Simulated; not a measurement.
A first try at a fixed-spin-moment curve of BeNi, space group Pm-3m, using the program's Python interface.

Script `fsm_beni.py`:
```python
import dft as az

OCCUPATIONS = 'fermi_dirac'
SIGMA = 0.05

crystal = (
    az.Lattice.cubic(2.587)
    .space_group(221)
    .atom('Be', (0.0, 0.0, 0.0))
    .atom('si2', (0.5, 0.5, 0.5))
)

job = crystal.calculation()
job = job.functional(az.Functional.PBESOL)
job = job.basis(35 * az.Ry)
job = job.kpoints(13)
job = job.occupations(OCCUPATIONS, width=SIGMA)
rows = []
for total in [0.0, 0.3, 0.6, 0.9, 1.2, 1.5, 1.8]:
    summary = job.spin('collinear', total=total, lock='hard').run().report
    up, down = summary['spin_fermi_energies_ev']
    rows.append((total, summary['free_energy_ev'], up - down, summary['absolute_magnetization_mub']))
reference = rows[0][1]
rows = [(m, 1000 * (e - reference), split, size) for m, e, split, size in rows]
for row in rows:
    print('; '.join(f'{name} = {round(v, 4) if isinstance(v, float) else v}' for name, v in zip(['total muB', 'F - F(0) meV', 'EF up - down eV', 'absolute muB'], row)))
best = min(rows, key=lambda row: row[1])
print(f'lowest at {best[0]} muB per cell, {best[1]:.1f} meV against the first point')
```

`python fsm_beni.py` gives:
```text
Traceback (most recent call last):
  File "fsm_beni.py", line 10, in <module>
    .atom('si2', (0.5, 0.5, 0.5))
     ~~~~^^^^^^^^^^^^^^^^^^^^^^^^
  ...
dft.errors.InputError: .atom('si2'): `si2` is not an element symbol (H … Og, case-exact)
```
(Library frames cut from the traceback.)

What is wrong, and how is it mended?

The fault: the element symbol isn't valid. The change:

```diff
--- before
+++ after
@@ -9,3 +9,3 @@
     .atom('Be', (0.0, 0.0, 0.0))
-    .atom('si2', (0.5, 0.5, 0.5))
+    .atom('Ni', (0.5, 0.5, 0.5))
 )
```

The mended script runs so:

Running `python fsm_beni.py` prints:
```text
RunWarning: this spin-polarised run has no starting moment large enough to seed its density, and nothing else in its deck makes the two spin channels differ, so an SCF from that start keeps the [...]
total muB = 0.0; F - F(0) meV = 0.0; EF up - down eV = 0.0; absolute muB = 0.0
total muB = 0.3; F - F(0) meV = 31.4954; EF up - down eV = 0.6049; absolute muB = 0.3
total muB = 0.6; F - F(0) meV = 177.197; EF up - down eV = 1.2921; absolute muB = 0.6
total muB = 0.9; F - F(0) meV = 413.9643; EF up - down eV = 1.8877; absolute muB = 0.9
total muB = 1.2; F - F(0) meV = 759.1217; EF up - down eV = 2.6376; absolute muB = 1.2
total muB = 1.5; F - F(0) meV = 1195.1079; EF up - down eV = 3.3604; absolute muB = 1.5
total muB = 1.8; F - F(0) meV = 1796.942; EF up - down eV = 4.5411; absolute muB = 1.8
lowest at 0.0 muB per cell, 0.0 meV against the first point
```
(Warnings from the package without file and line, shortened.)

Reading the output:
- This cell is a computed structure, which may not be the phase found in nature.
- Only points where the Fermi levels of the two spins meet (minima, maxima and zero moment) are free solutions; a shallow minimum can lie between the points.
- Finished in 23 s on 1 thread of Arm Neoverse V2, with other jobs on the host, peak memory 0.39 GiB.
